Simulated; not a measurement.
**What settings do to one calculation: La started on a Mg site in spinel MgGa2O4, 14 atoms, charge 0**

unnamed code (PAW, plane waves), atoms fixed. The base input:

```yaml
crystal:
  lattice:
    - [0.000000, 4.179984, 4.179984]
    - [4.179984, 0.000000, 4.179984]
    - [4.179984, 4.179984, 0.000000]
  atoms:
    - { symbol: La, position: [0.110356, 0.116873, 0.136117], spin: 0.2 }
    - { symbol: Mg, position: [0.856009, 0.889063, 0.865998] }
    - { symbol: Ga, position: [0.505859, 0.495536, 0.509202] }
    - { symbol: Ga, position: [0.518010, 0.488608, 0.997882] }
    - { symbol: Ga, position: [0.493679, 0.002189, 0.510634] }
    - { symbol: Ga, position: [0.033554, 0.509901, 0.461215] }
    - { symbol: O, position: [0.239888, 0.248809, 0.293684], spin: 0.2 }
    - { symbol: O, position: [0.271144, 0.266455, 0.700315], spin: 0.2 }
    - { symbol: O, position: [0.278125, 0.685086, 0.268480], spin: 0.2 }
    - { symbol: O, position: [0.724285, 0.246405, 0.274680], spin: 0.2 }
    - { symbol: O, position: [0.741116, 0.740885, 0.273241] }
    - { symbol: O, position: [0.762168, 0.730061, 0.749516] }
    - { symbol: O, position: [0.778962, 0.271233, 0.733310] }
    - { symbol: O, position: [0.300056, 0.721950, 0.730598] }
kpoints:
  mp_grid: { grid: [2, 2, 2], shift: [0.5, 0.5, 0.5] }
hamiltonian:
  xc: pbesol
magnetization:
  spin_polarized: true
scf:
  occupations: { method: fermi_dirac, width: 0.01 }
output:
  forces: true
  eigenvalues: true
  stress: true
  populations: true
```

Command:

```sh
dft run in.yaml --threads 8 --pin off --max-ram 13300MiB --runs-dir r --events-out ev --progress --plain
```

It converged in 13 iterations and 4.5 s of wall time on 8 threads of a Platinum 8259CL processor, on a host shared with other runs; peak host memory 0.81 GiB; largest force component 5.23 eV/Å, pressure 34.01 GPa. The cutoff was the default, 420 eV. The base isn't a converged reference: it has few k points, and its atoms are unrelaxed. Each run below changes the keys shown and caps the iterations.

| run | changed | ending | iterations | free energy less the base (meV per atom) | rms change of forces (eV/Å) | change of pressure (GPa) | wall time (s, shared host) |
| --- | --- | --- | --- | --- | --- | --- | --- |
| 1 | accuracy high, max_iter 80, total_charge 6 | converged | 22 | other zero | 1.050 | 20.02 | 7 CPU |
| 2 | dispersion rvv10, xc_grid 1 (2 is the default), ecutrho_ratio 1, max_iter 70 | refused | – | – | – | – | – |
| 3 | xc_grid 2 (2 is the default), max_iter 60 | converged | 13 | 0.0 | 0.000 | 0.00 | 5 CPU |
| 4 | xc revpbe, occupations methfessel_paxton, n_extra_bands 4, max_iter 90 | converged | 13 | other zero | 0.200 | 10.76 | 4.1 CPU |
| 5 | max_iter 9 | not converged | – | – | – | – | – |
| 6 | mixing algorithm broyden, n_extra_bands 60, max_iter 100, k points a 1×1×2 mesh centred on Γ | converged | 13 | 50.1 | 0.573 | -0.21 | 3.1 CPU |
| 7 | max_iter 9, xc_grid 2 (2 is the default), dispersion d3bjatm | not converged | – | – | – | – | – |
| 8 | ecutwfc 180 eV, max_iter 70 | converged | 13 | 11128.2 | 2.416 | 29.50 | 2 CPU |

«Other zero»: another functional, charge or dispersion term moves the zero of energy, so the difference says nothing of accuracy.

Problem. Which changes leave the result alone, and which of the same physical model moves the forces most?

Solution. The forces move by under 0.002 eV/Å in run 3. Run 8 (ecutwfc 180 eV, max_iter 70) moves them most among the runs with the same functional, charge and dispersion term, by 2.416 eV/Å.

Problem. Why did some runs give no result?

Solution. - run 2: inconsistent input (hamiltonian.dispersion, hamiltonian.xc): `dispersion: rvv10` has no transferable b for PBE exchange — Sabatini et al. (2013) fitted b=6.3 to rPW86, and the PBE refits of Peng & Perdew (2017) are task-dependent (b=6.6 S22 / b=10.0 layered). …
- run 5: did not converge after 9 iterations: dr2 = 1.70e-5 (threshold 1.00e-7), under the density mixer `msr1`, which `scf.mixing.algorithm: auto` chose by the deck's other keys (type `scf.mixing.algorithm: msr1` to keep it);
- run 7: did not converge after 9 iterations: dr2 = 1.70e-5 (threshold 1.00e-7), under the density mixer `msr1`, which `scf.mixing.algorithm: auto` chose by the deck's other keys (type `scf.mixing.algorithm: msr1` to keep it);

Hardware for the timed runs behind this: 8 threads of Intel Xeon Platinum 8259CL. The machines were shared, and the program was a development build.
